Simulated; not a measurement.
A run of the program:

input.yaml

```yaml
crystal:
  lattice:
    - [4.3, 0.0, 0.0]
    - [-2.15, 3.7239092363, 0.0]
    - [0.0, 0.0, 7.02]
  atoms:
    - { symbol: Cd, position: [0.6666666667, 0.3333333333, 0.5], spin: 0.5 }
    - { symbol: Cd, position: [0.3333333333, 0.6666666667, 0.0], spin: -0.5 }
    - { symbol: Se, position: [0.6666666667, 0.3333333333, 0.885] }
    - { symbol: Se, position: [0.3333333333, 0.6666666667, 0.385] }
kpoints:
  mp_grid: { grid: [5, 5, 3] }
scf:
  occupations: { method: fermi_dirac, width: 0.05 }
  lower_state_search: "off"
hamiltonian:
  xc: r2scan
  dispersion: d3bj
  pseudopotentials:
    kind: all_electron
    lapw: { basis_error: 0.001 }
    nuclear_model: point
magnetization:
  spin_polarized: true
output:
  forces: true
  stress: true
elastic:
  mode: clamped_ion
  stencil: two_point
```

Potentials or basis: all-electron LAPW, point nuclei.

The run is started by

```sh
$ dft run input.yaml --threads 2 --pin off --max-ram 6144MiB --backend cpu --events-out ev --progress --plain --runs-dir out
```

Hardware: 2 threads of Intel(R) Xeon(R) Platinum 8559C (Emerald Rapids), with other jobs on the host.

Question: Estimate the wall time of this run.

Answer: Wall time 7.8 min on 2 threads of Intel(R) Xeon(R) Platinum 8559C (Emerald Rapids), on a shared host, peak memory 1 GiB. Counts: scf iterations 92, plane waves 1315, k points 12, bands 66.
